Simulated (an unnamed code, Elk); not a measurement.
Sc: near-edge spectrum at the Sc L2,3 edge

```yaml
crystal:
  lattice:
    - [0.00000, 2.27050, 2.27050]
    - [2.27050, 0.00000, 2.27050]
    - [2.27050, 2.27050, 0.00000]
  atoms:
    - { symbol: Sc, position: [0.00000, 0.00000, 0.00000] }
```

The cell is COD entry 9008483, as deposited and not checked against the literature; nothing was relaxed.

Spin polarisation is left out, and whether a magnetic state lies lower isn't shown here.

The calculation used DFT, PBE, all-electron APW+lo, Dirac cores, scalar-relativistic bands with second-variational spin-orbit coupling in Elk 11.2.3 with local patches.

Settings: a Γ-centred 11×11×11 k mesh, Fermi–Dirac smearing of 0.272 eV, R·Kmax = 8 on the mean sphere radius, lmax = 10, no spin polarisation; the unnamed code's LAPW agrees with Elk's plain run of this crystal in finding no gap (where the two part, Elk's levels and gaps are left out); second-variational spin–orbit splittings of p shells run somewhat low.

The Sc 2p shell is put among the bands by a local orbital, and Im ε is summed over dipole transitions between independent particles: no core hole and no many-body shifts, Lorentzian width 0.27 eV, then smoothed by a Gaussian of σ = 0.45 eV. The mean is that of the xx, yy and zz components. Energies count from the threshold (the core level to the lowest empty state), 381 eV on the Kohn–Sham scale; measured edges lie higher. Transitions from the deeper spin–orbit partner start 4.6 eV higher, and overlap the range shown. Heights depend on the basis, and the smearing of the occupations adds weight just under the threshold. Peak positions grow less certain, by 1 to 2 eV, past some 12 eV over an onset, and fine ripples come from the finite k mesh.

Question: Where do the distinct peaks (prominence of 5 units or more within the range shown) of the orientation-averaged spectrum lie (height, with the largest as 100)?

Answer: 3.9 eV (100), 8.4 eV (66).

Question: Tabulate the spectrum, scaled to 100 at the maximum of the mean.

Answer: 
```json
{"E − threshold (eV)": "-1.4", "mean": "4"}
{"E − threshold (eV)": "-0.8", "mean": "8"}
{"E − threshold (eV)": "-0.3", "mean": "17"}
{"E − threshold (eV)": "0.2", "mean": "29"}
{"E − threshold (eV)": "0.7", "mean": "41"}
{"E − threshold (eV)": "1.3", "mean": "52"}
{"E − threshold (eV)": "1.8", "mean": "63"}
{"E − threshold (eV)": "2.3", "mean": "73"}
{"E − threshold (eV)": "2.9", "mean": "82"}
{"E − threshold (eV)": "3.4", "mean": "93"}
{"E − threshold (eV)": "3.9", "mean": "100"}
{"E − threshold (eV)": "4.5", "mean": "86"}
{"E − threshold (eV)": "5.0", "mean": "65"}
{"E − threshold (eV)": "5.5", "mean": "54"}
{"E − threshold (eV)": "6.1", "mean": "49"}
{"E − threshold (eV)": "6.6", "mean": "51"}
{"E − threshold (eV)": "7.1", "mean": "57"}
{"E − threshold (eV)": "7.6", "mean": "61"}
{"E − threshold (eV)": "8.2", "mean": "65"}
{"E − threshold (eV)": "8.7", "mean": "64"}
{"E − threshold (eV)": "9.2", "mean": "55"}
{"E − threshold (eV)": "9.8", "mean": "44"}
{"E − threshold (eV)": "10.3", "mean": "36"}
{"E − threshold (eV)": "10.8", "mean": "31"}
{"E − threshold (eV)": "11.4", "mean": "30"}
{"E − threshold (eV)": "11.9", "mean": "30"}
{"E − threshold (eV)": "12.4", "mean": "27"}
{"E − threshold (eV)": "13.0", "mean": "24"}
{"E − threshold (eV)": "13.5", "mean": "23"}
{"E − threshold (eV)": "14.0", "mean": "23"}
{"E − threshold (eV)": "14.6", "mean": "25"}
{"E − threshold (eV)": "15.1", "mean": "27"}
{"E − threshold (eV)": "15.6", "mean": "27"}
{"E − threshold (eV)": "16.1", "mean": "24"}
{"E − threshold (eV)": "16.7", "mean": "20"}
{"E − threshold (eV)": "17.2", "mean": "17"}
{"E − threshold (eV)": "17.7", "mean": "15"}
```

Wall time: unnamed code, 7.6 s, on one thread of Arm Neoverse V1 (where recorded). Time covers all that its run computed. Some hosts were shared, and the unnamed code was a development build.
